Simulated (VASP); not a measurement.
Runs of VASP 6.6.1 on ZrSiO4 (Zircon). Symmetry: I4_1/amd, No. 141, tetragonal system. The conventional cell has a = 6.607 Å, b = 6.607 Å, c = 5.982 Å, α = 90.00°, β = 90.00°, γ = 90.00°. Around O (site symmetry m) lie 1 Si at 1.62 Å. Zr (site symmetry -4m2) is surrounded by 8 O at 2.13 to 2.27 Å. Around Si (site symmetry -4m2) lie 4 O at 1.62 Å. 

| task | level | potentials or basis | smearing | other keys | gap on the mesh (eV) | pressure (GPa) | largest force (eV/Å) |
| --- | --- | --- | --- | --- | --- | --- | --- |
| single point | vdW-DF | VASP PAW PBE potentials, release 64 (O, Zr_sv, Si) | gaussian 0.05 eV | - | 4.82 | 11.9 | (a) |
| single point | RPBE | VASP PAW PBE potentials, release 64 (O, Zr_sv, Si) | gaussian 0.1 eV | - | 4.78 | 11.2 | 0.38 |
| single point | RPBE | VASP PAW PBE potentials, release 64 (Zr_sv, Si, O) | gaussian 0.1 eV | - | 4.78 | 11.2 | 0.38 |
| electron localisation function | PBEsol+D3(BJ) | VASP PAW PBE potentials, release 64 (Zr_sv, Si, O) | tetrahedron | PREC = Normal; LASPH = no | 4.68 | (b) | 0.48 |

Alike in all rows: no spin polarisation; cell as given; k mesh 6 × 6 × 6; cutoff (eV) 520.

Q: Fill in the values left out.

A: (a) 0.31; (b) -1.1.

Caveats: the PAW data sets were made with another functional, which shifts forces and pressure a little.

A k mesh can miss the band edges, and the runs leave out spin-orbit coupling on Zr.

Cost: 4 timed runs behind this (inputs of 12 atoms) took 96 s to 3.2 min of wall time each, on one MPI rank of Intel Xeon 6975P-C (Granite Rapids). For example: RPBE single point (2 runs), 1.7 to 1.9 min each; vdW-DF single point, 3.2 min. The times give a sense of scale, and aren't a controlled comparison. The hosts were shared with other jobs, which can slow a run.
